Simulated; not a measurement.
Take a crystal in which F has been replaced by I on all its sites, with the cell rescaled by a rough guess (in some cases also distorted within its space group) and nothing relaxed:

```
CELL_PARAMETERS angstrom
3.58421 -2.15953 0.00000
3.58421 2.15953 0.00000
-3.55529 0.00000 5.91134
ATOMIC_POSITIONS crystal
Li 0.00000 0.00000 0.00000
H 0.00000 0.00000 0.50000
I 0.20980 0.20980 0.75070
I 0.79020 0.79020 0.24930
```

Level of theory: DFT PBE, scalar-relativistic, plane waves, PAW.

Cutoff 420 eV; k points 6×6×4 on the computed 4-atom cell (Γ-centred); Gaussian smearing, width 0.02 eV; no spin polarisation.

Problem. What pressure does the cell carry?

Solution. The pressure is 14.0 GPa (positive in compression), so the cell would expand.

Problem. Is it a metal on this mesh?

Solution. No: the gap is 3.08 eV, the least direct gap 3.59 eV.

Problem. What is its energy against the elements in their standard states?

Solution. -0.163 eV/atom at this unrelaxed geometry, with the elements in the same functional.

Spin-orbit coupling is left out, which matters for the bands of heavy elements.

Timing: 4 timed runs behind this took 3.3 to 13 s of wall time each, on one thread (processor not recorded). For example: PBE single point, 9.2 s. The program was a development build.
